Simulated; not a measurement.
**What is wrong with this input? (Nb2C)**

Someone meant to compute Nb2C with PBE, plane waves and PAW and wrote this input.

```yaml
crystal:
  lattice:
    - [3.1483736437, 0.0, 0.0]
    - [-1.5741868219, 2.7265715561, 0.0]
    - [0.0, 0.0, 4.9956079]
  atoms:
    - { symbol: Nb, position: [0.6666666667, 0.3333333333, 0.74864809] }
    - { symbol: Nb, position: [0.3333333333, 0.6666666667, 0.25135191] }
    - { symbol: C, position: [0.0, 0.0, 0.0] }
basis:
  ecutwfc: 420
kpoints:
  mp_grid: { grid: [1, 1, 1] }
hamiltonian:
  xc: pbe
scf:
  occupations: { method: gaussian, width: 0.1 }
output:
  forces: true
  stress: true
  eigenvalues: true
```

The program printed (HF is the Harris–Foulkes energy, dr2 the density residual in eV):

```text
Pseudopotential: Nb, paw, valence charge 13, recommended cutoff 420 eV (normal)
Pseudopotential: C, paw, valence charge 4, recommended cutoff 420 eV (normal)
Crystal: 3 atoms, lattice volume = 42.884 Å³
Basis set: ecut = 420 eV, 833 PW (Γ), exchange–correlation on 48×48×72 points (8 copies of the dense FFT grid, shifted against one another)
Bands: 19, of which v1, the nominal top of the filled ones, is band 15 counted from 1 (14 counted from 0)
Symmetry: 12 space group operations
Space group: P-3m1 (ITA 164), of the structure as read, at distance tolerance 3.5e-5 Å
k-points: 1
Initial density: superposition of atomic densities, corrected by the library's trained network
SCF iter   1: HF=-9351.413812 eV  Δρ=8.63e-2  dr2=1.61e0
SCF iter   2: HF=-9351.280744 eV  Δρ=5.08e-2  dr2=6.02e-1
SCF iter   3: HF=-9351.205974 eV  Δρ=8.84e-3  dr2=3.04e-2
SCF iter   4: HF=-9351.205043 eV  Δρ=4.04e-3  dr2=4.09e-3
   ...
SCF iter   7: HF=-9351.205501 eV  Δρ=1.17e-4  dr2=2.58e-6
SCF iter   8: HF=-9351.205501 eV  Δρ=2.02e-5  dr2=1.30e-7
SCF iter   9: F=-9351.205501 eV  HF=-9351.205501 eV  Δρ=2.48e-6  dr2=2.75e-9
SCF 1 converged in 9 iterations: F = -9351.205501 eV  dr2 = 2.75e-9
SCF converged after 9 iterations
Free energy (F): -9351.205501 eV
E sigma→0 (E₀):  -9351.147407 eV
Entropy (-TS):   -0.116188 eV (-38.729 meV/atom)
Fermi energy:    17.626503 eV
--- Forces (eV/Å), atoms counted from 1 ---
  atom   1  Nb     0.00000000    -0.00000000     9.13541333
  atom   2  Nb    -0.00000000     0.00000000    -9.13541333
  atom   3  C      0.00000000    -0.00000000     0.00000000
--- Stress (GPa, compression-positive) ---
       30.183724      -0.000000       0.000000
        0.000000      30.183724      -0.000000
        0.000000      -0.000000      63.295533
  P = ⅓ Tr σ = 41.2210 GPa (412.210 kbar)
```

**Question.** The run finished without an error. What is wrong all the same?

**Answer.** The fault is one k-point for a metal. One point can't sample a Fermi surface. The cure is a converged mesh.

Fix:

```diff
 kpoints:
-  mp_grid: { grid: [1, 1, 1] }
+  mp_grid: { grid: [15, 15, 8] }
```

The mended run converges, with a pressure of -2.58 GPa, a largest force of 0.302 eV/Å, no gap. The faulty run's energy lay 1.95 eV per atom higher.

Of two timed runs behind this (PBE single point; inputs of 3 atoms), the shorter took 0.29 s of wall time and the longer 2.9 s, on 2 threads (processor not recorded). The program was a development build.
